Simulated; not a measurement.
# GdSF

**What was measured.** A cell as deposited of tetragonal GdSF (space group P4/nmm), temperature not stated, from the Crystallography Open Database (2001), has a, c = 3.830, 6.853 Å and 16.75 Å³/atom.

The computed numbers are results of HSE06, scalar-relativistic (collinear spin) in a plane-wave PAW code at 420 eV, Γ-centred 4×4×4 mesh, 0.05 eV Gaussian smearing. The datasets are the program's generated set soft_2.

```cif
data_structure
_symmetry_space_group_name_H-M 'P4/nmm:1'
_symmetry_Int_Tables_number 129
_cell_length_a 3.8324
_cell_length_b 3.8324
_cell_length_c 6.8847
_cell_angle_alpha 90.000
_cell_angle_beta 90.000
_cell_angle_gamma 90.000
_cell_volume 101.12
loop_
_atom_site_label
_atom_site_type_symbol
_atom_site_symmetry_multiplicity
_atom_site_Wyckoff_symbol
_atom_site_fract_x
_atom_site_fract_y
_atom_site_fract_z
_atom_site_occupancy
Gd1 Gd 2 c 0.50000 0.00000 0.23060 1
S1 S 2 c 0.50000 0.00000 0.64439 1
F1 F 2 a 0.00000 0.00000 0.00000 1
```

The chain of runs began from a cell as deposited in COD, expanded in volume.

Magnetic state: ferromagnetic, site spin moments Gd 6.94 μB.

The cell above was scaled in volume, with shape and fractional positions held, so the bulk modulus is an upper bound. Energies are counted from the cell above.

The volume is at zero pressure for this level.

A non-hydrostatic stress of up to 0.2 GPa remains in this cell.

```
V (Å³/atom)  ΔE (meV/atom)  P (GPa)  gap on the mesh (eV)  largest moment (μB)
      16.18            9.9      4.9                  1.76                 6.93
      16.52            2.4      2.3                  1.82                 6.93
      16.85            0.0      0.0                  1.88                 6.94
      17.19              ?        ?                     ?                    ?
      17.53            8.6     -3.9                  1.98                 6.95
```

(1) Fill in the withheld row.

(2) What do the points give for the equilibrium volume, the bulk modulus and its pressure derivative (third-order Birch–Murnaghan)?

Answers:

(1) ΔE (meV/atom): 2.2, P (GPa): -2.1, gap on the mesh (eV): 1.93, largest moment (μB): 6.94.

(2) V0 = 16.85 Å³/atom, B0 = 109 GPa, B0′ = 4.2.

B0·V0 = 109.3 GPa × 16.85 Å³ = 11.49 eV/atom sets the scale: near the minimum ΔE ≈ ½ B0 V0 x², with x = V/V0 − 1, and a pressure of 1.1 GPa squeezes the volume by about 1 %. At the ends of the curve: x = −4.0 % predicts 9.2 meV/atom and the run gives 9.9; x = +4.0 % predicts 9.2 meV/atom and the run gives 8.6. The lopsidedness is anharmonic: atoms resist being pushed together more than being pulled apart.

**Against experiment.** HSE06 gives 3.832, 6.885 Å and 16.85 Å³/atom, +0.6 % in volume (+0.2 % in length) from the database's cell. The static lattice lacks zero-point motion and thermal expansion, roughly 0.7 to 1.7 % in volume at 300 K (room temperature assumed) by Grüneisen's rule, γ·3k_BT/(B0·V0) with γ of 1 to 2.5, so this level's own overestimate is larger than the figure, nearer 1.3 to 2.3 %.

Under the hybrid only the volume was relaxed: the cell's shape and the atoms' positions come from a cheaper relaxation on a coarse mesh. For elements this heavy, spin–orbit coupling would shift levels and gaps; it isn't included here. The run wasn't fully tested for a lower electronic state. Pressures of hybrids are less tightly converged. Site moments are of spin, integrated over atomic spheres. Only parallel moments were tried, so the real magnetic order may be another.

Cost: 5 of the runs behind this (HSE06 single point; inputs of 6 atoms) took 80 s to 9.9 min of wall time each (median 84 s), on 4 threads of Arm Neoverse V1. Launch command: `dft run input.yaml --threads 4 --pin off --max-ram 8192MiB --backend cpu --events-out ev --progress --plain --runs-dir out`. The hosts were shared, and the program was a development build.
